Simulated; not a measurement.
The calculation used DFT PBE, scalar-relativistic, plane waves, PAW. Settings: cutoff 420 eV, Γ-centred meshes spaced at most about 0.3 Å⁻¹, and about 0.25 Å⁻¹ or finer for metals (2π included), Gaussian smearing. No spin polarisation.

Temperature and zero-point effects are left out.

Two relaxed structures of GeAs2:

A.

```
CELL_PARAMETERS angstrom
5.26732 0.00000 0.00000
0.00000 5.26732 0.00000
0.00000 0.00000 5.62394
ATOMIC_POSITIONS crystal
Ge 0.50000 0.50000 0.00000
Ge 0.00000 0.00000 0.00000
As 0.83376 0.33376 0.27321
As 0.66624 0.83376 0.72679
As 0.16624 0.66624 0.27321
As 0.33376 0.16624 0.72679
```

B.

```
CELL_PARAMETERS angstrom
6.37068 0.00000 0.00000
0.00000 6.37068 0.00000
0.00000 0.00000 6.37068
ATOMIC_POSITIONS crystal
Ge 0.50000 0.50000 0.00000
Ge 0.00000 0.50000 0.50000
Ge 0.50000 0.00000 0.50000
Ge 0.00000 0.00000 0.00000
As 0.60924 0.60924 0.60924
As 0.39076 0.39076 0.39076
As 0.89076 0.10924 0.60924
As 0.10924 0.89076 0.39076
As 0.10924 0.60924 0.89076
As 0.89076 0.39076 0.10924
As 0.60924 0.89076 0.10924
As 0.39076 0.10924 0.89076
```

Question: Which form is favoured at zero pressure, and by what margin per atom?

Answer: A is lower, by 135 meV/atom. A has space group P-42_1m (No. 113), 26.0 Å³/atom and a gap of 1.06 eV on its mesh; B has the pyrite type, space group Pa-3 (No. 205), 21.5 Å³/atom and no gap. Counting As atoms around Ge (those within 1.25 times the shortest such distance or 1.15 times the sum of covalent radii), A has Ge 4 and B has Ge 6. A and B both hold As–As pairs. Both come from invented guesses. The lowest form computed isn't among them: it has space group Pbam (No. 55), 26.1 Å³/atom, is reached from a Materials Project cell and lies 19 meV/atom below the best shown.

No dispersion correction is applied, so the spacing and binding between layers, chains or molecules are poorly described (P-42_1m), and this can change margins and order among such cells. Kohn–Sham gaps at this level usually fall short of measured ones. Cells relaxed within their symmetry can be saddle points. Some structure types and database cells were kept out of the candidates from the start, so a known form may be missing.

The 135 meV/atom preference for A over B fits simple valence rules. In A, germanium forms four bonds with its s and p orbitals, while each arsenic bonds to two germanium atoms and one arsenic and keeps a lone pair. All valence electrons then sit in bonds or lone pairs, consistent with the gap of 1.06 eV. The pyrite type keeps the As–As pairs but draws the arsenic lone pairs into bonding with six-coordinate germanium. Four valence orbitals cannot supply six full two-centre bonds, so the Ge–As contacts are longer and weaker, and the broader bands probably overlap, closing the gap.

A is nevertheless not the ground state. The lower Pbam form agrees with the known layered structure of GeAs2, and its nearly equal volume per atom suggests that it differs from A more in how similar units are linked than in bonding type. Since B is much denser, compression should favour it over A, though the energies at zero pressure alone do not fix a transition pressure.
